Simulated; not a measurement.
# NbB2: response to strain

Aim: deform NbB2 (zz strain of -1 %) and compute stress, forces and field gradients with LAPW, PAW and all-electron datasets made for the crystal.

Program: an electronic-structure code. Level of theory: DFT PBEsol, scalar-relativistic. These are calculated values, not measurements.

## 1. The structure to begin with

Symmetry: P6/mmm, No. 191, hexagonal system. The conventional cell has a = 3.110 Å, b = 3.110 Å, c = 3.270 Å, α = 90.00°, β = 90.00°, γ = 120.00°. Nb (site symmetry 6/mmm) has 12 B at 2.43 Å as nearest neighbours. Around B (site symmetry -6m2) lie 3 B at 1.80 Å and 6 Nb at 2.43 Å.

As a file:

```cif
data_structure
_symmetry_space_group_name_H-M 'P6/mmm'
_symmetry_Int_Tables_number 191
_cell_length_a 3.1100
_cell_length_b 3.1100
_cell_length_c 3.2700
_cell_angle_alpha 90.000
_cell_angle_beta 90.000
_cell_angle_gamma 120.000
_cell_volume 27.39
loop_
_atom_site_label
_atom_site_type_symbol
_atom_site_symmetry_multiplicity
_atom_site_Wyckoff_symbol
_atom_site_fract_x
_atom_site_fract_y
_atom_site_fract_z
_atom_site_occupancy
Nb1 Nb 1 a 0.00000 0.00000 0.00000 1
B1 B 2 d 0.33333 0.66667 0.50000 1
```

The file gives the conventional cell by its symmetry; the runs use the cell typed in the input.

Atoms are numbered in the order of the input: Nb1, B2, B3.

## 2. After the deformation

Space group P6/mmm before, P6/mmm after.

## 3. Full-potential LAPW

File input.yaml:

```yaml
crystal:
  lattice:
    - [3.1100004305, 0.0, 0.0]
    - [-1.5550002153, 2.6933393786, 0.0]
    - [0.0, 0.0, 3.2373]
  atoms:
    - { symbol: Nb, position: [0.0, 0.0, 0.0] }
    - { symbol: B, position: [0.3333333333, 0.6666666667, 0.5] }
    - { symbol: B, position: [0.6666666667, 0.3333333333, 0.5] }
kpoints:
  mp_grid: { grid: [15, 15, 13] }
  band_path:
    path:
      - [0.0, 0.0, 0.0]
      - [0.5, 0.0, 0.0]
      - [0.3333333333, 0.3333333333, 0.0]
      - [0.0, 0.0, 0.0]
      - [0.0, 0.0, 0.5]
      - [0.5, 0.0, 0.5]
      - [0.3333333333, 0.3333333333, 0.5]
      - [0.0, 0.0, 0.5]
      - [0.5, 0.0, 0.5]
    npoints: 5
scf:
  occupations: { method: fermi_dirac, width: 0.08 }
hamiltonian:
  xc: pbesol
  pseudopotentials: { kind: all_electron, lapw: { basis_error: 0.001 } }
output:
  forces: true
  stress: true
  eigenvalues: true
```

Launch:

```
dft run input.yaml --threads 1 --pin off --max-ram 4096MiB --backend cpu --events-out ev --progress --plain --runs-dir out
```

The log of the run (excerpt; [...] marks lines left out):

```text
LAPW: plane waves up to 8.797 Å⁻¹, error target 1.0e-3 eV per atom; small_component_spin mean_spin; B in spheres of 0.898 Å, 5 of its electrons in bands, Dirac shells []; Nb in spheres of 1.239 Å, 31 of its electrons in bands, Dirac shells []
[...]
Pseudopotentials: kind: all_electron
Pseudopotential: Nb, LAPW, valence charge 31, Koelling and Harmon's equation, gaussian nucleus
Pseudopotential: B, LAPW, valence charge 5, Koelling and Harmon's equation, gaussian nucleus
Functional definition: PBEsol
[...]
Crystal: 3 atoms, lattice volume = 27.117 Å³
Basis set: ecut = 294.8484113162458 eV, 327 PW (Γ), exchange–correlation at level 2
Bands: 25, of which v1, the nominal top of the filled ones, is band 21 counted from 1 (20 counted from 0)
Symmetry: 24 space group operations
Space group: P6/mmm (ITA 191), of the structure as read, at distance tolerance 3.0e-5 Å
k-points: 189 of 2925
[...]
SCF iter   1: F=—  HF=-105240.326485 eV  |F-HF|=—  |Δ(HF+E_count)|=         —  Δρ=1.31e-1  dr2=8.50e0  ethr=2.07e-2  ⟨swp⟩=2.0  Hψ=31337  notcnv=0
[...]
the basis was enlarged: its passes take 36.1 KiB over the memory plan, 1 of 1 planned eigensolver slots
[...]
SCF iter   8: F=-105237.170560 eV  HF=-105237.170560 eV  |F-HF|=1.04e-8  |Δ(HF+E_count)|=   8.56e-8  Δρ=4.51e-6  dr2=8.07e-9  ethr=3.53e-10  ⟨swp⟩=3.0  Hψ=14104  notcnv=0
[...]
NSCF: frozen V_eff on 41 k-points
SCF converged after 8 iterations
Free energy (F): -105237.170560 eV
[...]
E sigma→0 (E₀):  -105237.160014 eV
Entropy (-TS):   -0.021091 eV (-7.030 meV/atom)
Fermi energy:    20.415889 eV
[...]
--- Forces (eV/Å), atoms counted from 1 ---
  atom   1  Nb     0.00000000    -0.00000000     0.00000000
  atom   2  B     -0.00000000    -0.00000000     0.00000000
  atom   3  B      0.00000000     0.00000000     0.00000000
[...]
--- Stress (GPa, compression-positive) ---
       -0.435660      -0.000000       0.000000
       -0.000000      -0.435660       0.000000
        0.000000       0.000000       6.077263
  P = ⅓ Tr σ = 1.7353 GPa (17.353 kbar)
--- Band table (eV; the first three rows and the last of 189) ---
  k-point 0: bands = ["-414.9725", "-323.1226", "-323.1043", "-323.1043", "-172.9798", "-172.9722", "-172.9722", "-172.9603", "-172.9603", "-152.7071", "-152.6946", "-35.2000", "-11.3952", "-10.9950", "-10.9950", "6.0257", "15.7947", "15.7947", "16.0294", "17.4741", "21.6832", "21.6832", [...]
[...]
```

Wall time 42 s (1 thread of Arm Neoverse V1, shared host); peak memory 0.53 GiB.

In short: pressure 1.74 GPa; no gap.

## 4. Frozen-core PAW

File input.yaml:

```yaml
crystal:
  lattice:
    - [3.1100004305, 0.0, 0.0]
    - [-1.5550002153, 2.6933393786, 0.0]
    - [0.0, 0.0, 3.2373]
  atoms:
    - { symbol: Nb, position: [0.0, 0.0, 0.0] }
    - { symbol: B, position: [0.3333333333, 0.6666666667, 0.5] }
    - { symbol: B, position: [0.6666666667, 0.3333333333, 0.5] }
kpoints:
  mp_grid: { grid: [15, 15, 13] }
scf:
  occupations: { method: fermi_dirac, width: 0.08 }
hamiltonian:
  xc: pbesol
  pseudopotentials: { kind: paw }
output:
  forces: true
  stress: true
  eigenvalues: true
  efg: { contact_densities: true }
  write_density: true
  write_potential: true
  elf: true
  volumetric_format: npy
```

Launch:

```
dft run input.yaml --threads 1 --pin off --max-ram 4096MiB --backend cpu --events-out ev --progress --plain --runs-dir out
```

The log of the run (excerpt; [...] marks lines left out):

```text
Nb: output.efg is read without spin–orbit coupling, which moves field gradients at and beside such atoms by some per cent and up to a factor of two; PAW files take it under magnetization.noncollinear and magnetization.spin_orbit
[...]
Pseudopotentials: kind: paw
Pseudopotential: Nb, paw, valence charge 13, recommended cutoff 420 eV (normal)
Pseudopotential: B, paw, valence charge 3, recommended cutoff 420 eV (normal)
[... 1 set-up line as earlier in the session ...]
[...]
Crystal: 3 atoms, lattice volume = 27.117 Å³
Basis set: ecut = 420 eV, 539 PW (Γ), exchange–correlation on 48×48×48 points (8 copies of the dense FFT grid, shifted against one another)
Bands: 14, of which v1, the nominal top of the filled ones, is band 10 counted from 1 (9 counted from 0)
[... 2 set-up lines as earlier in the session ...]
k-points: 189 of 2925
[...]
--- Stress (GPa, compression-positive) ---
       -0.380034      -0.000000       0.000000
       -0.000000      -0.380034       0.000000
        0.000000       0.000000       6.090225
  P = ⅓ Tr σ = 1.7767 GPa (17.767 kbar)
--- PAW observables at the nuclei: V_zz in 10²¹ V/m², potentials from the cell's mean, atoms counted from 1 ---
  atom   1  Nb V_zz =    +4.053732   η = 0.0000   by run symmetry: allowed
            electrostatic potential = -6144.284187 V   contact ρ = 540023.967822 e/Å³
  atom   2  B  V_zz =    -0.012997   η = 0.0000   by run symmetry: allowed
            electrostatic potential = -334.925384 V   contact ρ = 481.216372 e/Å³
  atom   3  B  V_zz =    -0.012997   η = 0.0000   by run symmetry: allowed
            electrostatic potential = -334.925384 V   contact ρ = 481.216372 e/Å³
--- Band table (eV; the first three rows and the last of 189) ---
  k-point 0: bands = ["-36.7946", "-12.9946", "-12.5929", "-12.5929", "4.4297", "14.1996", "14.1996", "14.4340", "15.8798", "20.0857", "20.0857", "22.2225", "22.2225", "22.8260"]
[...]
```

It took 7.3 s on 1 thread of Arm Neoverse V1, shared host; peak memory 0.39 GiB.

Read from it: pressure 1.78 GPa; no gap; Vzz Nb1 4.05 (η = 0.00), B2 -0.01 (η = 0.00) (10²¹ V/m²).

Density in a lattice plane of the grid's cell (edges 3.11 and 3.11 Å, at 0.500 of the third edge), which holds B.

Ten even steps from ' ' (0.21 e/Å³) to '@' (0.80 e/Å³):
```
        ..::--==**##%%@@@@%%##++==--::..        
    ....::--==**##%%@@@@@@%%**++==::....        
  ....::--==**##%%@@@@@@@@%%**++--::....        
..::::--==**##%%%%%%%%%%%%##**++--::::..........
::--==++**##%%##++==++##%%##**++==--::::::..::::
====++##%%##**==::::++##%%##**++==--------------
++**##%%%%##++--::--**%%@@%%##**++++==========++
##%%%%@@@@##++====**%%@@@@%%####****************
%%@@@@@@@@%%****##@@@@@@@@%%%%%%##########%%%%%%
@@@@@@@@@@%%%%%%@@@@@@@@@@@@@@@@@@%%%%%%@@@@@@@@
%%%%%%%%##########%%%%%%@@@@@@@@##****%%@@@@@@@@
##****************####%%@@@@%%**====++##@@@@%%%%
++++==========++++**##%%@@%%**--::--++##%%%%##**
==--------------==++**##%%##++::::==**##%%##++==
::::::..::::::--==++**##%%##++==++##%%##**++==--
............::::--++**##%%%%%%%%%%%%##**==--::::
          ....::--++**%%@@@@@@@@%%##**==--::....
          ....::==++**%%@@@@@@%%##**==--::....  
          ..::--==++##%%@@@@%%##**==--::..      
        ....::--++**##%%@@%%##**++--::....      
```
Columns run along the first of these edges and rows up along the second, over one cell in 24 and 20 even steps from the bottom left corner. Atoms in the plane (fractional): B at (0.33, 0.67), B at (0.67, 0.33).

ELF in the same plane.

Ten even steps from ' ' (0.01) to '@' (0.83):
```
::::::--==++**##%%@@@@@@@@@@%%%%##**++==--::::::
::----==++**######%%%%%%%%%%####**++++==--::::::
--====++**********++++************++++==--------
==++++******++==--::::--==++******++++====----==
++****##**++--..      ..--++**##****++++++==++++
########++--..        ..==**########****++++****
%%%%%%##++::        ..--**##%%%%%%####******####
@@@@%%##==::      ..--**%%@@@@@@%%##******##%%%%
@@@@%%##==::....::==**%%@@@@@@%%##**++++**##%%@@
@@@@%%##++==--==++##%%@@@@@@%%##++==--==++##%%@@
@@@@%%##**++++**##%%@@@@@@%%**==::....::==##%%@@
@@%%%%##******##%%@@@@@@%%**--..      ::==##%%@@
%%####******####%%%%%%##**--..        ::++##%%%%
##****++++****########**==..        ..--++######
++++++==++++++****##**++--..      ..--++**##****
====----====++++******++==--::::--==++******++++
----------==++++************++++**********++====
::::::::--==++++**####%%%%%%%%%%######**++==----
::::::::--==++**##%%%%@@@@@@@@@@%%##**++==--::::
::::::::--==++##%%@@@@@@@@@@@@@@%%##++==--::::::
```
Columns run along the first of these edges and rows up along the second, over one cell in 24 and 20 even steps from the bottom left corner. Atoms in the plane (fractional): B at (0.33, 0.67), B at (0.67, 0.33).

Both are smooth fields of the valence electrons: close to the nuclei they are not physical.

The highest ELF values outside the cores: 0.83 on the B–B line, 0.9 Å from B; 0.64 beside B, off the lines to its neighbours, 0.9 Å from B.

## 5. Datasets made for this crystal

input.yaml: that of step 4 with these lines changed.

```diff
@@ -15,3 +15,3 @@
   xc: pbesol
-  pseudopotentials: { kind: paw }
+  pseudopotentials: { kind: all_electron, datasets: crystal }
 output:
@@ -21,5 +21 @@
   efg: { contact_densities: true }
-  write_density: true
-  write_potential: true
-  elf: true
-  volumetric_format: npy
```

Launch:

```
dft run input.yaml --threads 1 --pin off --max-ram 4096MiB --backend cpu --events-out ev --progress --plain --runs-dir out
```

The log of the run:

```text
hamiltonian.pseudopotentials.datasets: crystal makes datasets for this crystal and solves the spheres of its atoms anew in each pass: cutoff 320.0 eV, the density's 1280.0 eV; for an error of 0.50 meV an atom under PBE, 1.5 meV for the cell; an energy difference from a run of another recipe may be off by several times the error for the cell, under r2SCAN by more, where some 0.1 meV an atom stays at smaller errors; B in spheres of 0.894 Å, 3 of its electrons in bands; Nb in spheres of 1.376 Å, 13 of its electrons in bands
Nb: output.efg is read without spin–orbit coupling, which moves field gradients at and beside such atoms by some per cent and up to a factor of two; PAW files take it under magnetization.noncollinear and magnetization.spin_orbit
Engine: dft
[... 1 set-up line as earlier in the session ...]
Pseudopotential: Nb, paw, valence charge 13, recommended cutoff 320 eV (normal), Koelling and Harmon's equation, gaussian nucleus
Pseudopotential: B, paw, valence charge 3, recommended cutoff 320 eV (normal), Koelling and Harmon's equation, gaussian nucleus
[... 1 set-up line as earlier in the session ...]
  exchange = pbesol_x
  correlation = pbesol_c
Crystal: 3 atoms, lattice volume = 27.117 Å³
Basis set: ecut = 320 eV, 363 PW (Γ), exchange–correlation on 40×40×40 points (8 copies of the dense FFT grid, shifted against one another)
Bands: 14, of which v1, the nominal top of the filled ones, is band 10 counted from 1 (9 counted from 0)
[... 2 set-up lines as earlier in the session ...]
k-points: 189 of 2925
Non-local potential: Nb, projectors of the file, l = 0: 2, l = 1: 2, l = 2: 2
Non-local potential: B, projectors of the file, l = 0: 1, l = 1: 1
PAW form: soft (Blöchl's): semilocal exchange-correlation on the pseudo side does not see the compensation charge
PAW one-centre angular grid: Nb, 590 points (default); XC on its mesh's 1889 points in the sphere
PAW one-centre angular grid: B, 110 points (default); XC on its mesh's 1939 points in the sphere
Initial density: superposition of atomic densities (neutral atoms: chi_scale 0, normalization atom)
Initial wavefunctions: pseudopotential atomic-orbital guess
Functional: x = pbesol(κ = 0.804, μ = 0.12345679012345678), c = pbesol(β = 0.046)
iter 1 solved again at ethr=5.81e-2 eV; its pass at ethr=1.00e-1 eV (dr2=1.10e1 eV) is discarded
SCF iter   1: F=—  HF=-105239.959794 eV  |F-HF|=—  |Δ(HF+E_count)|=         —  Δρ=1.50e-1  dr2=1.14e1  ethr=5.81e-2  ⟨swp⟩=2.0  Hψ=14072  notcnv=0
preconditioner: auto → none  [metal: Δε(μ)=0.018 eV  Ē_g=10.827 eV  σ=0.080 eV  W_gap=0.06  n_scr=8 (ndim 8)  ℏωp=23.7 eV  f_vac=0.000  D(μ)=1.07/eV (n_scr^D=8)  sad-step TF]
SCF iter   2: F=—  HF=-105237.757843 eV  |F-HF|=—  |Δ(HF+E_count)|=    2.20e0  Δρ=7.06e-2  dr2=2.49e0  ethr=5.81e-2  ⟨swp⟩=2.7  Hψ=5512  notcnv=0  defer=7
SCF iter   3: F=—  HF=-105237.243179 eV  |F-HF|=—  |Δ(HF+E_count)|=   5.15e-1  Δρ=3.36e-2  dr2=5.09e-1  ethr=1.31e-2  ⟨swp⟩=3.6  Hψ=7274  notcnv=0  defer=6
iter 4 solved again at ethr=8.31e-6 eV; its pass at ethr=2.68e-3 eV (dr2=1.58e-3 eV) is discarded
SCF iter   4: F=—  HF=-105237.168099 eV  |F-HF|=—  |Δ(HF+E_count)|=   7.51e-2  Δρ=3.19e-3  dr2=1.75e-3  ethr=8.31e-6  ⟨swp⟩=3.1  Hψ=13529  notcnv=0  defer=1
SCF iter   5: F=—  HF=-105237.171019 eV  |F-HF|=—  |Δ(HF+E_count)|=   2.92e-3  Δρ=1.64e-3  dr2=6.12e-4  ethr=8.31e-6  ⟨swp⟩=3.3  Hψ=6164  notcnv=0  defer=1
SCF iter   6: F=—  HF=-105237.171488 eV  |F-HF|=—  |Δ(HF+E_count)|=   4.69e-4  Δρ=4.87e-4  dr2=8.60e-5  ethr=3.22e-6  ⟨swp⟩=3.0  Hψ=6359  notcnv=0  defer=2
SCF iter   7: F=—  HF=-105237.171417 eV  |F-HF|=—  |Δ(HF+E_count)|=   7.13e-5  Δρ=3.69e-5  dr2=2.56e-7  ethr=4.52e-7  ⟨swp⟩=3.0  Hψ=5238  notcnv=0  defer=2
SCF iter   8: F=—  HF=-105237.171416 eV  |F-HF|=—  |Δ(HF+E_count)|=   3.98e-8  Δρ=1.92e-5  dr2=1.50e-7  ethr=1.35e-9  ⟨swp⟩=3.6  Hψ=6669  notcnv=0  defer=1
SCF iter   9: F=-105237.171416 eV  HF=-105237.171416 eV  |F-HF|=4.22e-10  |Δ(HF+E_count)|=   9.23e-9  Δρ=1.71e-6  dr2=4.00e-10  ethr=7.88e-10  ⟨swp⟩=2.8  Hψ=4814  notcnv=0  defer=1
SCF 1 converged in 9 iterations: F = -105237.171421 eV  dr2 = 4.00e-10
  Residual-converged pass: ⟨swp⟩=3.5  Hψ=5826  notcnv=0  max |occ|·‖R‖ = 6.5e-6 eV (tolerance 6.5e-6 eV)  dr2=3.31e-10  dr2_onsite=4.59e-10  max |Δocc| = 4.7e-9
SCF converged after 9 iterations
Free energy (F): -105237.171421 eV
Harris-Foulkes:  -105237.171421 eV  (|F-HF|=4.22e-10)
Internal energy: -105237.150329 eV  (E = F + TS)
E sigma→0 (E₀):  -105237.160875 eV
Entropy (-TS):   -0.021092 eV (-7.031 meV/atom)
Past the cutoff: the bands carry plane waves up to 1.75 times it, of which those up to 1.5 times it add -0.000385 eV an atom, each by itself; the spheres take 0.000212 eV an atom off the energy for waves past 1.75 times it
By the cutoff:   a pressure is off by up to 0.008 GPa (1.2 times the spheres' own share and the shells' term, over an atom's volume, and 0.004 GPa: a bound that held against runs at twice the plane waves)
Past the cutoffs: a stress includes 0.0019 GPa for waves and charges beyond them, in addition to the slope of what the spheres take
In the spheres:  the bands' charges fall short by 1.0e-6 e at most (sound up to 1e-3)
Fermi energy:    20.415774 eV
--- Per-component energies (eV) ---
  The terms above E_closure are by the made datasets' own strengths, without shells solved beside the bands.
--- Forces (eV/Å), atoms counted from 1 ---
  atom   1  Nb     0.00000000    -0.00000000     0.00000000
  atom   2  B     -0.00000000    -0.00000000     0.00000000
  atom   3  B      0.00000000     0.00000000     0.00000000
  max |Σ_I F_I| component: 1.63e-31 eV/Å
--- Stress (GPa, compression-positive) ---
       -0.432611      -0.000000       0.000000
       -0.000000      -0.432611       0.000000
        0.000000       0.000000       6.082726
  P = ⅓ Tr σ = 1.7392 GPa (17.392 kbar)
--- PAW observables at the nuclei: V_zz in 10²¹ V/m², potentials from the cell's mean, atoms counted from 1 ---
  atom   1  Nb V_zz =    +4.019694   η = 0.0000   by run symmetry: allowed
            electrostatic potential = -6142.428964 V   contact ρ = 540078.802303 e/Å³
  atom   2  B  V_zz =    +0.014802   η = 0.0000   by run symmetry: allowed
            electrostatic potential = -334.185634 V   contact ρ = 481.239772 e/Å³
  atom   3  B  V_zz =    +0.014802   η = 0.0000   by run symmetry: allowed
            electrostatic potential = -334.185634 V   contact ρ = 481.239772 e/Å³
--- Band table (eV; the first three rows and the last of 189) ---
  k-point 0: bands = ["-35.2001", "-11.3951", "-10.9952", "-10.9952", "6.0258", "15.7946", "15.7946", "16.0293", "17.4742", "21.6831", "21.6831", "23.8201", "23.8201", "24.4244"]
  k-point 1: bands = ["-35.1983", "-11.4221", "-10.9930", "-10.9930", "6.1289", "15.6621", "15.8650", "15.8650", "17.7955", "21.2324", "21.2324", "23.5849", "23.5849", "24.4212"]
  k-point 2: bands = ["-35.1934", "-11.4960", "-10.9868", "-10.9868", "6.4274", "14.9098", "16.0755", "16.0755", "18.4421", "20.4096", "20.4096", "22.9546", "22.9546", "24.4121"]
  k-point 188: bands = ["-35.0715", "-11.6351", "-11.4553", "-11.4553", "10.1028", "10.1028", "14.2393", "15.9510", "15.9510", "22.7895", "25.0930", "25.0930", "25.6545", "25.6545"]
  guard bands above this table: 0 of the run's 14 bands, where the rule asks 2: the bands that hold charge and the lowest empty level above them stay in the table. A level can be missing at the table's top as with no guard band: raise scf.n_extra_bands
```

It took 19 s on 1 thread of Arm Neoverse V1, shared host; peak memory 0.55 GiB.

In short: pressure 1.74 GPa; no gap; Vzz Nb1 4.02 (η = 0.00), B2 0.01 (η = 0.00) (10²¹ V/m²).

## 6. Stress and forces compared

Stress (GPa, compression positive):

| method | xx | yy | zz | yz | xz | xy |
| --- | --- | --- | --- | --- | --- | --- |
| LAPW | -0.44 | -0.44 | 6.08 | 0.00 | 0.00 | 0.00 |
| PAW | -0.38 | -0.38 | 6.09 | 0.00 | 0.00 | 0.00 |
| crystal datasets | -0.43 | -0.43 | 6.08 | 0.00 | 0.00 | 0.00 |

```
          method  pressure (GPa)  Vzz Nb1 (10²¹ V/m²)  Vzz B2 (10²¹ V/m²)  SCF cycles, all passes
            LAPW            1.74                    –                   –                       8
             PAW            1.78                 4.05               -0.01                       6
crystal datasets            1.74                 4.02                0.01                       9
```

## 7. Summary of results

| quantity | value |
| --- | --- |
| pressure | LAPW 1.74, PAW 1.78, crystal datasets 1.74 GPa |
| largest shear or deviatoric stress (LAPW) | 4.34 GPa |

**Reading.** The largest part of the stress beyond the pressure is 4.34 GPa in size, in the zz component; the atoms are carried along and not relaxed. No run of the undeformed cell stands beside it, so the pressure holds what the given cell had before the change. PAW: stress within 0.06 GPa of LAPW. Crystal datasets: stress within 0.01 GPa of LAPW.
